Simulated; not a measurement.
# SrMg2Sb2 under changes of volume

One of the cells (29.958 Å³/atom); the others are scaled copies at fixed shape and fractional positions:

```
Sb Sr Mg
1.0
     4.70000    0.00000    0.00000
    -2.35000    4.07032    0.00000
     0.00000    0.00000    7.83000
Sb Sr Mg
2 1 2
Direct
  0.66667 0.33333 0.74290
  0.33333 0.66667 0.25710
  0.00000 0.00000 0.00000
  0.66667 0.33333 0.37140
  0.33333 0.66667 0.62860
```

```yaml
Program: an electronic-structure code
Functional: PBE
Potentials_or_basis: built-in PAW
Cutoff: "420 eV (not typed: the program's choice for these potentials)"
k_mesh: 7 × 7 × 4
Occupations: fermi-dirac, width 0.05 eV
Spin: no spin polarisation
```

| volume (Å³/atom) | energy over the lowest point (meV/atom) | pressure (GPa) | gap on the mesh (eV) | largest force (eV/Å) |
| --- | --- | --- | --- | --- |
| 28.161 | ? | ? | ? | ? |
| 28.760 | 18.03 | 3.1 | 0.99 | 0.172 |
| 29.359 | 8.50 | 2.0 | 1.01 | 0.122 |
| 29.958 | 2.61 | 1.1 | 1.04 | 0.076 |
| 30.558 | 0.00 | 0.3 | 1.05 | 0.037 |
| 31.157 | 0.37 | -0.5 | 1.07 | 0.040 |
| 31.756 | 3.44 | -1.2 | 1.08 | 0.045 |

Q: What does the run at 28.161 Å³/atom give?

A: Energy over the lowest point 31.60 meV/atom; pressure 4.2 GPa; gap on the mesh 0.97 eV; largest force 0.225 eV/Å.

Worked out: A Birch-Murnaghan fit of order 3 (a polynomial in V^(-2/3)) to the other rows has its minimum at 30.78 Å³/atom with B0 = V·E''(V) = 39 GPa and B' = 4.1 at fixed shape and positions, which overstates the stiffness. It gives 31.57 meV/atom at 28.161 Å³/atom, against the run's 31.60, and -dE/dV = 4.2 GPa, against 4.2. A parabola through the other rows of the gap, of slope 1.44 eV per unit of ln V there, extrapolates to 0.96 eV, against the run's 0.97.

Energies are extrapolated to zero smearing.

Caveats: odd divisions of the mesh miss points on the zone boundary, where band edges often lie, so the gap on the mesh can be too wide; spin-orbit coupling is left out, which moves the levels of the heavy elements.

A mesh can miss the band edges.

Timing: 7 timed runs behind this (PBE single point; inputs of 5 atoms) needed 2.9 to 4 s of wall time each (median 3.1 s), on 2 threads of AMD EPYC 7B13 (Zen 3). Launch command: `dft run input.yaml --threads 2 --pin off --max-ram 5120MiB --backend cpu --events-out ev --progress --plain --runs-dir out`. The hosts were shared, so the times are rough. The program was a development build.
